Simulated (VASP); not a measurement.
# MnO: hyperfine tensors, 5 variants

MnO, Fm-3m (no. 225), 2 atoms in the cell. PBE, hyperfine tensors; PAW potentials Mn_pv, O (PBE set).

| Cell | Contact coupling of O (MHz) | Contact coupling of Mn (MHz) |
|---|---|---|
| strain = -0.02 | -60.2 | -91.1 |
| strain = -0.01 | -59.4 | -92.2 |
| as given | -58.5 | -92.8 |
| strain = 0.01 | -57.0 | -93.3 |
| strain = 0.02 | -56.2 | -93.2 |

Limits: The strain is along z alone, with the lattice in the plane and the fractional coordinates held; the run is of a ferromagnetic state, which has no gap here; the crystal's own order may differ; these potentials hold the 3s shell of Mn in the core; contact fields depend strongly on where it sits.

## Input of the first row

INCAR:
```
ALGO = Normal ; EDIFF = 1E-7
ENCUT = 600 ; GGA = PE
ISMEAR = 0 ; ISPIN = 2
KPAR = 2 ; LASPH = T
LCHARG = F ; LHYPERFINE = T
LMAXMIX = 4 ; LORBIT = 11
LREAL = F ; LWAVE = F
MAGMOM = 4 0 ; NELM = 120
NGYROMAG = 10.5291 -5.7742 ; PREC = Accurate
SIGMA = 0.02
```

KPOINTS:
```
k-points
0
Gamma
  9 9 9
```

POSCAR:
```
MnO
1.0
    0.0000000000      2.2239077028      2.1794295487
    2.2239077028      0.0000000000      2.1794295487
    2.2239077028      2.2239077028      0.0000000000
Mn O
1 1
Direct
    0.0000000000      0.0000000000      0.0000000000
    0.5000000000      0.5000000000      0.5000000000
```

Commands:
```
cat potpaw_PBE.64/Mn_pv/POTCAR potpaw_PBE.64/O/POTCAR > POTCAR
mpirun -np 2 vasp_std > vasp.out
```

VASP 6.6.1 took 81 s on 2 cores (Intel Xeon Platinum 8259CL @ 2.50GHz (Skylake/Cascade Lake)), a shared host.
